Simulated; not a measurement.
# SiO2 (Cristobalite) (P4_12_12): relaxation of cell and atoms with revPBE

Aim: the relaxation of cell and atoms of SiO2 (Cristobalite) with revPBE.

Everything below comes from runs of the program. Logs are shortened: lines on timing, memory, paths and dates and some standing lists are left out, and cuts for length are marked.

**1. The crystal as given**

The structure is tetragonal, space group P4_12_12 (No. 92). The conventional cell has a = 4.982 Å, b = 4.982 Å, c = 6.963 Å, α = 90.00°, β = 90.00°, γ = 90.00°. Si (site symmetry 2) has 4 O at 1.60 to 1.61 Å as nearest neighbours. O (site symmetry 1) is surrounded by 2 Si at 1.60 to 1.61 Å.

**2. Relaxation of cell and atoms, revPBE**

input.yaml

```yaml
crystal:
  lattice:
    - [4.982, 0.0, 0.0]
    - [0.0, 4.982, 0.0]
    - [0.0, 0.0, 6.963]
  atoms:
    - { symbol: Si, position: [0.79897, 0.20103, 0.75] }
    - { symbol: Si, position: [0.70103, 0.70103, 0.5] }
    - { symbol: Si, position: [0.20103, 0.79897, 0.25] }
    - { symbol: Si, position: [0.29897, 0.29897, 0.0] }
    - { symbol: O, position: [0.10347, 0.23989, 0.82187] }
    - { symbol: O, position: [0.26011, 0.60347, 0.07187] }
    - { symbol: O, position: [0.89653, 0.76011, 0.32187] }
    - { symbol: O, position: [0.73989, 0.39653, 0.57187] }
    - { symbol: O, position: [0.60347, 0.26011, 0.92813] }
    - { symbol: O, position: [0.76011, 0.89653, 0.67813] }
    - { symbol: O, position: [0.39653, 0.73989, 0.42813] }
    - { symbol: O, position: [0.23989, 0.10347, 0.17813] }
hamiltonian:
  xc: revpbe
  pseudopotentials: { kind: paw }
kpoints:
  mp_grid: { grid: [6, 6, 4] }
scf:
  occupations: { method: fermi_dirac, width: 0.05 }
output:
  forces: true
  stress: true
  eigenvalues: true
relax:
  f_tol: 0.01
  max_steps: 40
  cell: { stress_tol: 0.05 }
```

Potentials or basis: built-in PAW.

The run is started by

```
> dft run input.yaml --threads 4 --pin off --max-ram 11264MiB --backend cpu --events-out ev --progress --plain --runs-dir out
```

Log:

```text
Warning: RAYON_NUM_THREADS=4 ignored (pool sized by the plan → 4); use --threads N
Engine: dft, aarch64-unknown-linux-gnu
Pseudopotentials: kind: paw
Pseudopotential: Si, paw, valence charge 4, recommended cutoff 420 eV (normal), Si.paw
Pseudopotential: O, paw, valence charge 6, recommended cutoff 420 eV (normal), O.paw
Functional definition: revPBE
  parameter kappa = 1.245
  parameter beta = 0.06672455060314922
  exchange = pbe_x(kappa = kappa, mu = beta*pi^2/3)
  correlation = pbe_c(beta = beta)
Crystal: 12 atoms, lattice volume = 172.824 Å³
Basis set: ecut = 420 eV, 3387 PW (Γ), exchange–correlation on 72×72×96 points (8 copies of the dense FFT grid, shifted against one another)
Bands: 44, of which v1, the nominal top of the filled ones, is band 32 counted from 1 (31 counted from 0)
Symmetry: 8 space group operations
Space group: P41212 (ITA 92), of the structure as read, at distance tolerance 5.6e-5 Å
k-points: 30 of 144 (time reversal used)
Non-local potential: Si, projectors of the file, l = 0: 2, l = 1: 2, l = 2: 2
Non-local potential: O, projectors of the file, l = 0: 2, l = 1: 2, l = 2: 1
PAW form: soft (Blöchl's): semilocal exchange-correlation on the pseudo side does not see the compensation charge
PAW frozen core: Si, regenerated for the run's functional, and the local potential with it (the file was generated under x = pbe(κ = 0.804, μ = 0.2195149727645171), c = pbe(β = 0.06672455060314922))
PAW frozen core: O, regenerated for the run's functional, and the local potential with it (the file was generated under x = pbe(κ = 0.804, μ = 0.2195149727645171), c = pbe(β = 0.06672455060314922))
PAW one-centre angular grid: Si, 110 points (default); XC on 64 Gauss nodes
PAW one-centre angular grid: O, 110 points (default); XC on 64 Gauss nodes
Initial density: superposition of atomic densities (neutral atoms: chi_scale 0, normalization atom), corrected by the library's trained network
Initial wavefunctions: pseudopotential atomic-orbital guess
Functional: x = revpbe(κ = 1.245, μ = 0.2195149727645171), c = pbe(β = 0.06672455060314922)
SCF iter   1: F=—  HF=-7115.307571 eV  |F-HF|=—  |Δ(HF+E_count)|=         —  Δρ=2.51e-3  dr2=9.41e-3  ethr=1.77e-3  ⟨swp⟩=7.0  Hψ=6968  notcnv=0  defer=47
preconditioner: auto → Resta (q_TF=auto, 2.312 Å⁻¹)  ε∞=2.8  [insulator: Δε(μ)=6.010 eV  Ē_g=17.004 eV  σ=0.050 eV  W_gap=1.00  n_scr=36 (ndim 8)  ℏωp=22.6 eV  f_vac=0.232  D(μ)=0.00/eV (n_scr^D=0)  ε∞_Penn≈2.8]
SCF iter   2: F=—  HF=-7115.309800 eV  |F-HF|=—  |Δ(HF+E_count)|=   2.23e-3  Δρ=1.32e-3  dr2=1.57e-3  ethr=1.47e-5  ⟨swp⟩=2.4  Hψ=2617  notcnv=0  defer=106
[... 146 lines left out ...]
  atom   3  Si     0.00012226    -0.00012226    -0.00000000
  atom   4  Si    -0.00012226    -0.00012226     0.00000000
  atom   5  O     -0.00125108    -0.00012433     0.00057482
  atom   6  O      0.00012433    -0.00125108     0.00057482
  atom   7  O      0.00125108     0.00012433     0.00057482
  atom   8  O     -0.00012433     0.00125108     0.00057482
  atom   9  O     -0.00125108     0.00012433    -0.00057482
  atom  10  O      0.00012433     0.00125108    -0.00057482
  atom  11  O      0.00125108    -0.00012433    -0.00057482
  atom  12  O     -0.00012433    -0.00125108    -0.00057482
  max |Σ_I F_I| component: 5.64e-18 eV/Å
--- Stress (GPa, compression-positive) ---
        0.021388      -0.000000      -0.000000
       -0.000000       0.021388       0.000000
       -0.000000       0.000000       0.040360
  P = ⅓ Tr σ = 0.0277 GPa (0.277 kbar)
--- Band table (eV; the first three rows and the last of 30) ---
  k-point 0: bands = ["-18.5113", "-17.6743", "-17.6743", "-16.5784", "-16.5601", "-16.5597", "-16.5439", "-16.5439", "-8.7531", "-6.6366", "-6.6366", "-4.8950", "-4.8391", "-4.8391", "-4.3861", "-4.2637", "-1.9798", "-1.9798", "-1.9586", "-1.5016", "-1.4799", "-1.2265", "-1.0391", "-0.9903", "-0.9903", "-0.4850", "-0.4850", "-0.2998", "0.1249", "0.5559", "0.5559", "0.7798", "6.3997", "9.5222", "9.5222", "9.6308", "9.6308", "10.0938", "10.2573", "11.5592", "11.5592", "11.7985", "11.8489", "11.9001"]
  k-point 1: bands = ["-18.4531", "-18.0154", "-17.2979", "-16.6776", "-16.5580", "-16.5568", "-16.5469", "-16.5456", "-8.5795", "-7.4114", "-5.9047", "-5.0029", "-4.8030", "-4.7495", "-4.4743", "-4.3572", "-1.9502", "-1.9172", "-1.8810", "-1.4462", "-1.4067", "-1.2046", "-1.1871", "-1.0459", "-1.0255", "-0.8821", "-0.1774", "-0.0448", "0.1765", "0.3939", "0.5043", "0.6706", "6.7189", "8.6303", "9.6667", "9.8586", "10.1753", "10.1800", "10.2362", "11.1689", "11.2079", "11.5092", "11.8232", "12.1554"]
  k-point 2: bands = ["-18.2832", "-18.2832", "-16.9415", "-16.9415", "-16.5526", "-16.5526", "-16.5510", "-16.5510", "-8.0993", "-8.0993", "-5.3379", "-5.3379", "-4.6569", "-4.6569", "-4.5625", "-4.5625", "-1.8965", "-1.8965", "-1.6224", "-1.6224", "-1.2343", "-1.2343", "-1.1418", "-1.1418", "-1.1221", "-1.1221", "0.0959", "0.0959", "0.3063", "0.3063", "0.3907", "0.3907", "7.5536", "7.5536", "10.0713", "10.0713", "10.2041", "10.2041", "10.7559", "10.7559", "10.8236", "10.8236", "12.1557", "12.1557"]
  k-point 29: bands = ["-17.6546", "-17.6546", "-17.6546", "-17.6546", "-16.5917", "-16.5917", "-16.5917", "-16.5917", "-6.6551", "-6.6551", "-6.6551", "-6.6551", "-4.3013", "-4.3013", "-4.3013", "-4.3013", "-2.0451", "-2.0451", "-2.0451", "-2.0451", "-1.3408", "-1.3408", "-1.3408", "-1.3408", "-0.5307", "-0.5307", "-0.5307", "-0.5307", "0.1289", "0.1289", "0.1289", "0.1289", "9.8518", "9.8518", "9.8518", "9.8518", "10.3514", "10.3514", "10.3514", "10.3514", "11.1096", "11.1096", "11.1096", "11.1096"]
--- Relaxed structure (8 steps of the walk, 8 accepted, 2 SCFs on fresh bases) ---
  F+E_penalty+E_count = -7115.56293264 eV   max|allowed force component| = 1.251e-3 eV/Å   (the final SCF, on the basis selected at the relaxed cell)
  cell:  # Å, volume = 189.2562 Å³
    - [5.134038826770661, 8.182195862374729e-34, -8.531761401055553e-18]
    - [8.182195862374729e-34, 5.134038826770661, 1.7142525961977188e-34]
    - [-1.1924258256834567e-17, 2.395740864361687e-34, 7.180122430878323]
  atoms:
    - { symbol: Si, position: [0.789896531583305, 0.21010346841669506, 0.75] }
    - { symbol: Si, position: [0.7101034684166951, 0.7101034684166951, 0.5] }
    - { symbol: Si, position: [0.21010346841669506, 0.789896531583305, 0.25] }
    - { symbol: Si, position: [0.289896531583305, 0.289896531583305, 1.9290728231950656e-20] }
    - { symbol: O, position: [0.08567254359698286, 0.24254324837088528, 0.8295052170633046] }
    - { symbol: O, position: [0.25745675162911474, 0.5856725435969827, 0.07950521706330466] }
    - { symbol: O, position: [0.9143274564030172, 0.7574567516291146, 0.32950521706330466] }
    - { symbol: O, position: [0.7425432483708855, 0.41432745640301716, 0.5795052170633047] }
    - { symbol: O, position: [0.5856725435969827, 0.25745675162911474, 0.9204947829366954] }
    - { symbol: O, position: [0.7574567516291146, 0.9143274564030172, 0.6704947829366954] }
    - { symbol: O, position: [0.41432745640301716, 0.7425432483708855, 0.42049478293669534] }
    - { symbol: O, position: [0.24254324837088528, 0.08567254359698286, 0.17049478293669543] }
```

It took 56 s on 4 threads of Arm Neoverse V2, shared host; peak memory 0.57 GiB.

Results:

```
Free energy                            : -7115.5629 eV
Relaxed volume                         : 15.77 Å³/atom
Relaxed cell                           : a = 5.134 Å, b = 5.134 Å, c = 7.180 Å, α = 90.00°, β = 90.00°, γ = 90.00°
Space group after relaxing (to 0.05 Å) : P4_12_12 (No. 92)
Energy gained by relaxing              : 20.9 meV/atom
Ionic steps                            : 10
Pressure after relaxing                : 0.0 GPa
Band gap on the k mesh                 : 5.62 eV, direct
```

The path:
```
step  energy change (eV)  largest force (eV/Å)  volume (Å³)
   1              0.0000                0.5080       172.82
   2             -0.1494                0.2450       177.69
   3             -0.1946                0.0236       183.07
   4             -0.1939                0.0058       183.74
   5             -0.1917                0.0105       184.67
   6             -0.2431                0.0103       184.67
   7             -0.2407                0.0044       187.55
   8             -0.2372                0.0369       188.86
   9             -0.2361                0.0014       189.26
  10             -0.2510                0.0014       189.26
```

Final structure:
```xyz
12
Lattice="5.1340 0.0000 0.0000 0.0000 5.1340 0.0000 0.0000 0.0000 7.1801" Properties=species:S:1:pos:R:3 pbc="T T T"
Si    4.0554    1.0787    5.3851
Si    3.6457    3.6457    3.5901
Si    1.0787    4.0554    1.7950
Si    1.4883    1.4883    0.0000
O     0.4398    1.2452    5.9559
O     1.3218    3.0069    0.5709
O     4.6942    3.8888    2.3659
O     3.8122    2.1272    4.1609
O     3.0069    1.3218    6.6093
O     3.8888    4.6942    4.8142
O     2.1272    3.8122    3.0192
O     1.2452    0.4398    1.2242
```

Caveat: the plane-wave basis is chosen anew once the cell has moved, so the energies of steps on either side of that aren't comparable; the pressure holds a Pulay correction of +0.4 GPa for the finite cutoff; the PAW data sets come from PBE, with cores solved anew for the run's functional, which leaves a small shift of forces and pressure.
